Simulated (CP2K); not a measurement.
InTe under changes of volume

One of the cells (29.218 Å³/atom); the others are scaled copies at fixed shape and fractional positions:

```
Te In
1.0
     4.35578    0.00000    0.00000
     2.17789    3.77221    0.00000
     2.17789    1.25740    3.55648
Te In
1 1
Direct
  0.50000 0.50000 0.50000
  0.00000 0.00000 0.00000
```

* Program: CP2K 2026.2
* Functional: PBEsol
* Potentials or basis: POTENTIAL_UZH Te GTH-PBE-q6, In GTH-PBE-q13; TZVP-MOLOPT-PBE-GTH basis
* Density cutoff: 6123 eV
* k mesh: 8 × 8 × 8
* Occupations: fermi-dirac, width 0.05 eV
* Spin: no spin polarisation

```csv
volume (Å³/atom),energy over the lowest point (meV/atom),pressure (GPa)
27.465,32.85,4.8
28.049,17.85,3.4
28.634,7.76,2.2
29.218,1.97,1.1
29.802,0.00,0.1
30.387,1.40,-0.8
30.971,?,?
```

Q: What does the run at 30.971 Å³/atom give?

A: Energy over the lowest point 5.82 meV/atom; pressure -1.6 GPa.

Worked out: A Birch-Murnaghan fit of order 3 (a polynomial in V^(-2/3)) to the other rows has its minimum at 29.84 Å³/atom with B0 = V·E''(V) = 47 GPa and B' = 5.4. It gives 5.76 meV/atom at 30.971 Å³/atom, against the run's 5.82, and -dE/dV = -1.6 GPa, against -1.6.

Energies are extrapolated to zero smearing.

Caveats: the potentials were made for another functional, which shifts forces and pressure; the basis of atomic orbitals isn't converged, which shifts pressures, moduli and gaps.

Run times: 7 timed runs behind this (PBEsol single point; inputs of 2 atoms) took 27 to 31 s of wall time each (median 30 s), on 2 threads of Arm Neoverse V2. Launch command: `OMP_NUM_THREADS=2 cp2k.psmp -i inte_eos.inp -o inte_eos.out`. The hosts were shared, so the times are rough.
